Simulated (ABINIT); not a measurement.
Runs of ABINIT 10.8.3 (patched build) on Ir. The structure is cubic, space group Fm-3m (No. 225). Conventional cell: a = 3.831 Å, b = 3.831 Å, c = 3.831 Å, α = 90.00°, β = 90.00°, γ = 90.00°. Ir (site symmetry m-3m) is surrounded by 12 Ir at 2.71 Å. 

```csv
task,level,potentials or basis,cell,k mesh,cutoff (eV),smearing,cutoff smearing ecutsm (Ha),stop of the response cycle (tolvrs),acoustic sum rule (asr),ions in elastic constants,fine-grid cutoff,gap on the mesh (eV),pressure (GPa)
elastic constants,LDA,PseudoDojo NC SR LDA v0.4.1 standard,cell relaxed at zero pressure by an earlier run,20 × 20 × 20,816,fermi-dirac 0.1 eV,0.5,1e-09,1,relaxed,-,none,(a)
positron lifetime,PBE,JTH PAW PBE v2.0,as given,8 × 8 × 8,327,fermi-dirac 0.2 eV,-,-,-,-,653.073 eV,none,-
single point,LDA,PseudoDojo NC SR LDA v0.4.1 standard,cell relaxed,9 × 9 × 9,816,fermi-dirac 0.05 eV,-,-,-,-,-,none,-0.5
relaxation of cell and atoms,LDA,PseudoDojo NC SR LDA v0.4.1 standard,relaxed,9 × 9 × 9,816,fermi-dirac 0.05 eV,0.5,-,-,-,-,none,0.0
single point,LDA,PseudoDojo NC SR LDA v0.4.1 standard,as given,9 × 9 × 9,707,fermi-dirac 0.05 eV,-,-,-,-,-,none,-
```

Alike in all rows: no spin polarisation.

Problem. Estimate the missing entries.

Solution. (a) 0.7.

Caveats: the mesh is coarse for a metal's response (some runs); the PAW basis is incomplete for the positron (some runs).

A k mesh can miss the band edges, and the runs leave out spin-orbit coupling on Ir.

A gap of «none» marks a metal or a gap under the smearing width.

The runs don't all hold the same shells in valence.

Run times: 5 timed runs behind this took 4.5 s to 19 min of wall time each (median 8.7 s), on 1 to 4 threads or MPI ranks of Intel Xeon Platinum 8259CL (Skylake/Cascade Lake). For example: LDA single point (2 runs), 5.9 to 8.7 s each on 1 to 4 threads or MPI ranks; LDA cell relaxation, 21 s on 4 MPI ranks; LDA elastic-constant run, 19 min on 4 MPI ranks. The times give a sense of scale, and aren't a controlled comparison. The hosts were shared with other jobs, which can slow a run.
